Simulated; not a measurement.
A first try at a band structure of BRh, space group P6_3/mmc, using the DFT code, driven from Python.

The script reads `brh.extxyz`:
```text
4
Lattice="3.37707028 0.0 0.0 -1.68853514 2.92462865 0.0 0.0 0.0 4.09568486" Properties=species:S:1:pos:R:3 pbc="T T T"
B     0.00000000    0.00000000    0.00000000
B     0.00000000    0.00000000    2.04784243
Rh    1.68853516    0.97487621    3.07176365
Rh   -0.00000002    1.94975245    1.02392122
```

Script `run_bands.py`:
```python
"""Bands of BRh along a path through the zone."""

import dft as az
from ase import Atoms
from ase.io import write
import matplotlib.pyplot as plt
import numpy as np

SETTINGS = {
    "functional": "PBEsol",
    "kmesh": (8, 8, 6),
    "smearing": "fermi_dirac",
    "cutoff": 120,
    "max_scf": 50,
    "extra_bands": 10,
}

system = az.Crystal.from_extxyz("brh.extxyz")

# vertices of the path, as fractions of the reciprocal vectors
path = [
    ("G", (0.0, 0.0, 0.0)),
    ("M", (0.5, 0.0, 0.0)),
    ("K", (0.33333, 0.33333, 0.0)),
    ("G", (0.0, 0.0, 0.0)),
    ("A", (0.0, 0.0, 0.5)),
    ("L", (0.5, 0.0, 0.5)),
    ("H", (0.33333, 0.33333, 0.5)),
    ("A", (0.0, 0.0, 0.5)),
]
job = (
    system.calculation()
    .functional(SETTINGS["functional"])
    .kpoints(*SETTINGS["kmesh"])
    .occupations(SETTINGS["smearing"])
    .basis(SETTINGS["cutoff"])
    .scf(max_iterations=SETTINGS["max_scf"])
    .band_structure([point for _, point in path], intervals=10)
    .scf(extra_bands=SETTINGS["extra_bands"])
)
out = job.run(threads=1, pin="off")
data = out.report

print("%-22s %14.5f eV" % ("F = E - TS", data["free_energy_ev"]))
print("%-22s %14.5f eV" % ("E", data["internal_energy_ev"]))
print("%-22s %14.5f eV" % ("Harris-Foulkes", data["harris_foulkes_ev"]))
print("%-22s %14.5f eV" % ("Fermi level", data["fermi_energy_ev"]))

image = Atoms([s.symbol for s in out.lattice.sites], positions=[s.position_ang for s in out.lattice.sites], cell=out.lattice.cell_ang, pbc=True)
write("final.extxyz", image)

bands = out.band_structure()
fermi = bands.fermi_energy_ev
print(f"zero of the bands: {fermi:.3f} eV, the Fermi level found on the SCF mesh")
reciprocal = 2 * np.pi * np.linalg.inv(out.lattice.cell_ang).T
steps = np.linalg.norm(np.diff(bands.kpoints_frac @ reciprocal, axis=0), axis=1)
distance = np.concatenate([[0], np.cumsum(steps)])
fig, ax = plt.subplots(figsize=(5, 4))
for channel, colour in zip(bands.channels, ("C0", "C3")):
    ax.plot(distance, channel.eigenvalues_ev - fermi, colour, lw=1)
ax.set_xticks(distance[::10], [label for label, _ in path])
ax.set(ylim=(-6, 6), ylabel="E - E_F (eV)", xlim=(0, distance[-1]))
ax.grid(axis="x")
fig.savefig("bands.png", dpi=100)
first = bands.channels[0].eigenvalues_ev - fermi
near = np.argsort(np.abs(first.mean(axis=0)))[:4]
for band in sorted(near):
    print(f"band {band + 1}: {first[:, band].min():.3f} to {first[:, band].max():.3f} eV")
```

```console
$ python run_bands.py
DeckWarning: basis.ecutwfc = 120 eV is below the records' recommended 420 eV, and the density's cutoff is lower with it unless basis.ecutrho_ratio is high enough to keep the records' density cutoff: compare with a run at a higher cutoff
DeckWarning: basis.ecutrho_ratio 4 (ecutrho = 480 eV, dense FFT grid 15×15×15): the grid does not resolve the core-correction charge of B (measure 0.41 e/Å^2.5), Rh (0.21); warned from 0.08. The energy and each atom's force then go with where the atoms sit on the grid: on a 12-atom cubic HfO2 cell under PBE a rigid [...]
F = E - TS               -12716.32618 eV
E                        -12716.28470 eV
Harris-Foulkes           -12716.32618 eV
Fermi level                  23.00082 eV
zero of the bands: 23.001 eV, the Fermi level found on the SCF mesh
band 19: -5.187 to 0.629 eV
band 20: -5.187 to 1.105 eV
band 21: -1.725 to 4.753 eV
band 22: -0.104 to 5.257 eV
```
(Warnings from the package without file and line, shortened.)

The script ran to its end, but the result can't be trusted. Why?

The fault: the plane-wave cutoff is far below what the potentials need. The change:

The script, `run_bands.py`:
```python
"""Bands of BRh along a path through the zone."""

import dft as az
from ase import Atoms
from ase.io import write
import matplotlib.pyplot as plt
import numpy as np

SETTINGS = {
    "functional": "PBEsol",
    "kmesh": (8, 8, 6),
    "smearing": "fermi_dirac",
    "max_scf": 50,
    "extra_bands": 10,
}

system = az.Crystal.from_extxyz("brh.extxyz")

# vertices of the path, as fractions of the reciprocal vectors
path = [
    ("G", (0.0, 0.0, 0.0)),
    ("M", (0.5, 0.0, 0.0)),
    ("K", (0.33333, 0.33333, 0.0)),
    ("G", (0.0, 0.0, 0.0)),
    ("A", (0.0, 0.0, 0.5)),
    ("L", (0.5, 0.0, 0.5)),
    ("H", (0.33333, 0.33333, 0.5)),
    ("A", (0.0, 0.0, 0.5)),
]
job = (
    system.calculation()
    .functional(SETTINGS["functional"])
    .kpoints(*SETTINGS["kmesh"])
    .occupations(SETTINGS["smearing"])
    .basis(21 * az.Ha)
    .scf(max_iterations=SETTINGS["max_scf"])
    .band_structure([point for _, point in path], intervals=10)
    .scf(extra_bands=SETTINGS["extra_bands"])
)
out = job.run(threads=1, pin="off")
data = out.report

print("%-22s %14.5f eV" % ("F = E - TS", data["free_energy_ev"]))
print("%-22s %14.5f eV" % ("E", data["internal_energy_ev"]))
print("%-22s %14.5f eV" % ("Harris-Foulkes", data["harris_foulkes_ev"]))
print("%-22s %14.5f eV" % ("Fermi level", data["fermi_energy_ev"]))

image = Atoms([s.symbol for s in out.lattice.sites], positions=[s.position_ang for s in out.lattice.sites], cell=out.lattice.cell_ang, pbc=True)
write("final.extxyz", image)

bands = out.band_structure()
fermi = bands.fermi_energy_ev
print(f"zero of the bands: {fermi:.3f} eV, the Fermi level found on the SCF mesh")
reciprocal = 2 * np.pi * np.linalg.inv(out.lattice.cell_ang).T
steps = np.linalg.norm(np.diff(bands.kpoints_frac @ reciprocal, axis=0), axis=1)
distance = np.concatenate([[0], np.cumsum(steps)])
fig, ax = plt.subplots(figsize=(5, 4))
for channel, colour in zip(bands.channels, ("C0", "C3")):
    ax.plot(distance, channel.eigenvalues_ev - fermi, colour, lw=1)
ax.set_xticks(distance[::10], [label for label, _ in path])
ax.set(ylim=(-6, 6), ylabel="E - E_F (eV)", xlim=(0, distance[-1]))
ax.grid(axis="x")
fig.savefig("bands.png", dpi=100)
first = bands.channels[0].eigenvalues_ev - fermi
near = np.argsort(np.abs(first.mean(axis=0)))[:4]
for band in sorted(near):
    print(f"band {band + 1}: {first[:, band].min():.3f} to {first[:, band].max():.3f} eV")
```

With that change:

`python run_bands.py` gives:
```text
F = E - TS               -12984.56470 eV
E                        -12984.54695 eV
Harris-Foulkes           -12984.56470 eV
Fermi level                  19.25098 eV
zero of the bands: 19.251 eV, the Fermi level found on the SCF mesh
band 18: -2.820 to -1.498 eV
band 19: -2.820 to -0.846 eV
band 20: -2.285 to 0.959 eV
band 21: -0.658 to 4.602 eV
```

`final.extxyz`, as written:
```text
4
Lattice="3.3770702783571918 0.0 0.0 -1.6885351391785959 2.9246286514227133 0.0 0.0 0.0 4.09568486" Properties=species:S:1:pos:R:3 pbc="T T T"
B       -0.00000000      -0.00000000      -0.00000000
B       -0.00000000      -0.00000000       2.04784243
Rh       1.68853514       0.97487622       3.07176365
Rh       0.00000000       1.94975243       1.02392121
```

Reading the output:
- Absolute energies stand on the zero of these potentials, so only differences at equal settings mean something. A total without «per atom» is that of the cell as typed.
- No spin polarisation was allowed.
- The mesh is modest for a metal, so energies can be off by several to tens of meV an atom and pressures by half a GPa or more; differences at equal mesh fare better.
- The zero of the levels is a convention of the potentials, so an absolute Fermi energy is no work function.
- The structure comes from a database of computed cells and needn't be a stable or known phase.
- Gaps and levels are Kohn-Sham values on a finite set of k-points, without spin-orbit coupling.
- Timing: 5.4 s on 1 thread of Arm Neoverse V2, with other jobs on the host, peak memory 0.48 GiB.

(Lines on the test bed's own set-up are left out of the output.)
